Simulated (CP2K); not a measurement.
Fe under changes of volume

One of the cells (12.019 Å³/atom); the others are scaled copies at fixed shape and fractional positions:

```
Fe
1.0
     2.49935    0.00000    0.00000
    -0.83312    2.35641    0.00000
    -0.83312   -1.17820    2.04071
Fe
1
Direct
  0.00000 0.00000 0.00000
```

| Property | Result |
| --- | --- |
| Program | CP2K 2026.2 |
| Functional | PBEsol |
| Potentials or basis | POTENTIAL_UZH Fe GTH-PBE-q16; TZVP-MOLOPT-PBE-GTH basis |
| Density cutoff | 6803 eV |
| k mesh | 13 × 13 × 13 |
| Occupations | fermi-dirac, width 0.05 eV |
| Spin | collinear spin, ferromagnetic start |
| Starting moments | [3.0] μB |

```tsv
volume (Å³/atom)	energy over the lowest point (meV/atom)	pressure (GPa)	moment (μB per cell)
11.298	0.00	-6.0	2.23
11.538	?	?	?
11.778	26.43	-11.2	2.37
12.019	44.47	-12.2	2.49
12.259	63.09	-13.4	2.58
12.499	84.10	-15.3	2.62
12.740	108.47	-17.6	2.64
```

Task: What does the run at 11.538 Å³/atom give?

Result: Energy over the lowest point 11.17 meV/atom; pressure -8.8 GPa; moment 2.30 μB per cell.

Worked out: A Birch-Murnaghan fit of order 3 (a polynomial in V^(-2/3)) to the other rows has no minimum within the range. It gives 12.26 meV/atom at 11.538 Å³/atom, against the run's 11.17, and -dE/dV = -9.0 GPa, against -8.8. A parabola through the other rows of the moment, of slope 0.395 μB per Å³/atom there, gives 2.32 μB, against the run's 2.30.

Energies are extrapolated to zero smearing.

Caveats: the potentials were made for another functional, which shifts forces and pressure; the basis of atomic orbitals isn't converged, which shifts pressures, moduli and gaps.

Time and hardware: 7 timed runs behind this (PBEsol single point) took 2.6 to 4.4 min of wall time each (median 3.9 min), on one thread of Intel Xeon Platinum 8488C (Sapphire Rapids). Launch command: `OMP_NUM_THREADS=1 cp2k.psmp -i fe_eos.inp -o fe_eos.out`. The hosts were shared, so the times are rough.
